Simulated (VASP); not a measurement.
# Ti2O (P-3m1) in VASP: single point with RPBE+D3(BJ)

Aim: the single point of Ti2O with RPBE+D3(BJ).

All numbers are computed with VASP 6.6.1; they aren't measurements. Logs are shortened: lines on timing, memory, paths and dates and some standing lists are left out, and cuts for length are marked.

### 1 The crystal as given

Symmetry: P-3m1, No. 164, trigonal system. The conventional cell has a = 2.919 Å, b = 2.919 Å, c = 4.713 Å, α = 90.00°, β = 90.00°, γ = 120.00°. Ti (site symmetry 3m) has 3 O at 2.14 Å as nearest neighbours. O (site symmetry -3m) has 6 Ti at 2.14 Å as nearest neighbours.

### 2 Single point, RPBE+D3(BJ)

File INCAR:

```
PREC     = Accurate       # precision mode
ENCUT    = 520            # plane-wave cutoff, eV
EDIFF    = 1E-6           # SCF threshold, eV
ISMEAR   = 1              # smearing method
SIGMA    = 0.1            # smearing width, eV
LREAL    = F              # projectors in reciprocal space
LASPH    = T              # aspherical terms in the spheres
NELM     = 100            # most SCF steps
ALGO     = Fast           # electronic algorithm
ISIF     = 2              # what is computed and relaxed
LWAVE    = F              # write WAVECAR
LCHARG   = T              # write CHGCAR
GGA      = RP             # functional
IVDW     = 12             # dispersion correction
LELF     = T              # ELF
LVHAR    = T            
NBANDS   = 22             # bands
```

File KPOINTS:

```
Automatic mesh
0
Gamma
  10 10 6
```

File POSCAR:

```
Ti2O
1.0
    2.9194000000      0.0000000000      0.0000000000
   -1.4597000000      2.5282745638      0.0000000000
    0.0000000000      0.0000000000      4.7130000000
Ti O
2 1
Direct
    0.3333333333      0.6666666667      0.7212600000
    0.6666666667      0.3333333333      0.2787400000
    0.0000000000      0.0000000000      0.0000000000
```

Potentials or basis: VASP PAW PBE potentials, release 64 (Ti_sv, O).

Launch:

```sh
cat potpaw_PBE.64/Ti_sv/POTCAR potpaw_PBE.64/O/POTCAR > POTCAR
mpirun -np 1 vasp_std > vasp.out
```

OUTCAR:

```text
PREC = Accurate
   ENCUT = 520
   EDIFF = 1E-6
   ISMEAR = 1
   LREAL = F
   LASPH = T
   NELM = 100
   ISIF = 2
   GGA = RP
   IVDW = 12
 IVDW          = 12

 ion  position               nearest neighbor table
   1  0.333  0.667  0.721-   3 2.14   3 2.14   3 2.14   2 2.68   2 2.68   2 2.68
   2  0.667  0.333  0.279-   3 2.14   3 2.14   3 2.14   1 2.68   1 2.68   1 2.68
   3  0.000  0.000  0.000-   1 2.14   2 2.14   1 2.14   2 2.14   2 2.14   1 2.14

  LATTYP: Found a hexagonal cell.
 ALAT       =     2.9194000000
 C/A-ratio  =     1.6143728163

  Lattice vectors:

 A1 = (   2.9194000000,   0.0000000000,   0.0000000000)
 A2 = (  -1.4597000000,   2.5282745638,   0.0000000000)
 A3 = (   0.0000000000,   0.0000000000,   4.7130000000)

Analysis of symmetry for initial positions (statically):
=====================================================================
 Subroutine PRICEL returns:
 Original cell was already a primitive cell.

 Routine SETGRP: Setting up the symmetry group for a
 hexagonal supercell.

 Subroutine GETGRP returns: Found 12 space group operations
 (whereof 12 operations were pure point group operations)
 out of a pool of 24 trial point group operations.

The static configuration has the point symmetry D_3d.

Analysis of symmetry for dynamics (positions and initial velocities):
=====================================================================
 Subroutine PRICEL returns:
 Original cell was already a primitive cell.

 Routine SETGRP: Setting up the symmetry group for a
 hexagonal supercell.

 Subroutine GETGRP returns: Found 12 space group operations
 (whereof 12 operations were pure point group operations)
 out of a pool of 24 trial point group operations.

The dynamic configuration has the point symmetry D_3d.

 Subroutine INISYM returns: Found 12 space group operations
 (whereof 12 operations are pure point group operations),
 and found     1 'primitive' translations

----------------------------------------------------------------------------------------

                                     Primitive cell

  volume of cell :      34.7869

  direct lattice vectors                    reciprocal lattice vectors
     2.919400000  0.000000000  0.000000000     0.342536138  0.197763331  0.000000000
    -1.459700000  2.528274564  0.000000000     0.000000000  0.395526662  0.000000000
     0.000000000  0.000000000  4.713000000     0.000000000  0.000000000  0.212179079

  length of vectors
     2.919400000  2.919400000  4.713000000     0.395526662  0.395526662  0.212179079
[... 84 lines left out ...]
   LREAL  =      F    real-space projection
   EDIFFG = 0.1E-04   stopping-criterion for IOM
   NSW    =      0    number of steps for IOM
   IBRION =     -1    ionic relax: 0-MD 1-quasi-New 2-CG
   NFREE  =      0    steps in history (QN), initial steepest desc. (CG)
   ISIF   =      2    stress and relaxation
   ISYM   =      2    0-nonsym 1-usesym 2-fastsym
   POTIM  = 0.5000    time-step for ionic-motion
   TEBEG  =    0.0;   TEEND  =   0.0 temperature during run
   PSTRESS=    0.0 pullay stress
   NELECT =      30.0000    total number of electrons
   NUPDOWN=      -1.0000    fix difference up-down
   EMIN   =  10.00;   EMAX   =-10.00  energy-range for DOS
   EFERMI =   0.00;   METHOD = LEGACY
   ISMEAR =     1;   SIGMA  =   0.10  broadening in eV -4-tet -1-fermi 0-gaus
   EFERMI_NEDOS =   21; number of points for ismear=-14 and -15
   IALGO  =     68    algorithm
   IMIX   =      4    mixing-type and parameters
     AMIX     =   0.40;   BMIX     =  1.00
     AMIX_MAG =   1.60;   BMIX_MAG =  1.00
  volume/ion in A,a.u.               =      11.60        78.25
  Fermi-wavevector in a.u.,A,eV,Ry     =   1.558273  2.944709 33.037859  2.428214
  Thomas-Fermi vector in A             =   2.661801
   LORBIT       =      0    0 simple, 1 ext, 2 COOP (PROOUT), +10 PAW based schemes
   GGA     = RP    functional components
   LHFCALC =     F    Hartree Fock is set to
   AEXX    =    0.0000 exact exchange contribution
   IVDW    =    12    specifies the selected vdW correction
   LEPSILON=     F    determine dielectric tensor
   LRPA    =     F    only Hartree local field effects (RPA)
 non-spin polarized calculation
 RMM-DIIS sequential band-by-band and
 Methfessel and Paxton  Order N= 1 SIGMA  =   0.10
  energy-cutoff  :      520.00
  volume of cell :       34.79
 maximum number of plane-waves:       966
 NGX is ok and might be reduce to    24
   NGX = 11   NGY = 11   NGZ = 17

 number of electron      29.9999990 magnetization

 Free energy of the ion-electron system (eV)
  ---------------------------------------------------
  ext. energy  EPLUGINS =         0.00000000
  ---------------------------------------------------
  free energy    TOTEN  =       -24.52292083 eV

  energy without entropy =      -24.52307009  energy(sigma->0) =      -24.52297058

 E-fermi :  10.5558     XC(G=0): -12.3863

 val. band max:       10.5418443518   @ k =   0.2000   0.0000   0.1667
 cond. band min:      10.6131768076   @ k =   0.3000   0.1000   0.3333
 fundamental gap:      0.0713324558
 Fermi energy:        10.5558323747

 k-point     1 :       0.0000    0.0000    0.0000
  band No.  band energies     occupation
      1     -46.7386      2.00000
      2     -46.5603      2.00000
      3     -23.3922      2.00000
      4     -22.6232      2.00000
      5     -22.6232      2.00000
      6     -22.5130      2.00000
[... 589 lines left out ...]
     21      14.0369      0.00000
     22      14.2258      0.00000

 [... further k-points ...]

------------------------ aborting loop because EDIFF is reached ----------------------------------------

 Edisp (eV)   -8.27630

 E8    (eV) :    -5.5742

  FORCE on cell =-STRESS in cart. coord.  units (eV):
  Direction    XX          YY          ZZ          XY          YZ          ZX
  --------------------------------------------------------------------------------------
  -------------------------------------------------------------------------------------
  Total      -5.89534    -5.89534    -4.23508     0.00000     0.00000     0.00000
  in kB    -271.52149  -271.52149  -195.05507     0.00000     0.00000     0.00000
  external pressure =     -246.03 kB  Pullay stress =        0.00 kB

 VOLUME and BASIS-vectors are now :
 -----------------------------------------------------------------------------
  energy-cutoff  :      520.00
  volume of cell :       34.79
      direct lattice vectors                 reciprocal lattice vectors
     2.919400000  0.000000000  0.000000000     0.342536138  0.197763331  0.000000000
    -1.459700000  2.528274564  0.000000000     0.000000000  0.395526662  0.000000000
     0.000000000  0.000000000  4.713000000     0.000000000  0.000000000  0.212179079

 POSITION                                       TOTAL-FORCE (eV/Angst)
 -----------------------------------------------------------------------------------
     -0.00000      1.68552      3.39930         0.000000      0.000000      1.167839
      1.45970      0.84276      1.31370        -0.000000     -0.000000     -1.167839
      0.00000      0.00000      0.00000        -0.000000      0.000000     -0.000000
 -----------------------------------------------------------------------------------
    total drift:                               -0.000000      0.000000      0.000000

  FREE ENERGIE OF THE ION-ELECTRON SYSTEM (eV)
  ---------------------------------------------------
  free  energy   TOTEN  =       -32.7992229417 eV

  energy  without entropy=      -32.7993722011  energy(sigma->0) =      -32.79927269
```

stdout:

```text
POSCAR found type information on POSCAR TiO
 POSCAR found :  2 types and       3 ions
 scaLAPACK will be used
 -----------------------------------------------------------------------------
|                                                                             |
|                                                                             |
|     You enforced a specific xc type in the INCAR file but a different       |
|     I HOPE YOU KNOW WHAT YOU ARE DOING!                                     |
|                                                                             |
 -----------------------------------------------------------------------------

 LDA part: xc-table for (Slater+PW92), standard interpolation
 POSCAR, INCAR and KPOINTS ok, starting setup
 FFT: planning ... GRIDC
 FFT: planning ... GRID_SOFT
 FFT: planning ... GRID
 WAVECAR not read
 entering main loop
WARNING in EDDRMM: call to ZHEGV failed, returncode =   8  4      6
WARNING in EDDRMM: call to ZHEGV failed, returncode =   8  4      3
```

It took 89 s on 1 thread of Intel Xeon Platinum 8488C (Sapphire Rapids), shared host; peak memory 0.19 GiB.

What came out:

```
Free energy                : -32.7992 eV
Pressure                   : -24.6 GPa
Largest force              : 1.168 eV/Å
Band gap on the k mesh     : none (metal or under the smearing width)
Dispersion energy per atom : -2.759 eV
```

Forces in eV/Å, atoms in the order of the input:
```
Ti   0.000  0.000  1.168
Ti   0.000  0.000 -1.168
O    0.000  0.000  0.000
```

Levels at points of the mesh, in eV from the Fermi level:
| k point | band 13 | band 14 | band 15 | band 16 | band 17 | band 18 |
| --- | --- | --- | --- | --- | --- | --- |
| (0.00, 0.00, 0.00) | -3.75 | -0.43 | 0.41 | 0.47 | 0.47 | 0.96 |
| (0.50, 0.00, 0.00) | -2.80 | -1.40 | -0.48 | 1.27 | 1.70 | 2.99 |
| (0.00, 0.00, 0.50) | -2.01 | -1.62 | 0.13 | 0.13 | 1.43 | 1.99 |
| (0.50, 0.00, 0.50) | -1.60 | -1.42 | -0.63 | -0.39 | 0.84 | 2.97 |

Caveat: so large a pressure means that the cell lies far from this level's equilibrium, or that cutoff or potentials fall short; the potentials were made for another functional, which shifts forces and pressure; semilocal functionals often make such compounds metallic where correlation or magnetic order opens a gap, which also shifts bond lengths; pairwise dispersion overbinds metals, which lowers pressure and volume.
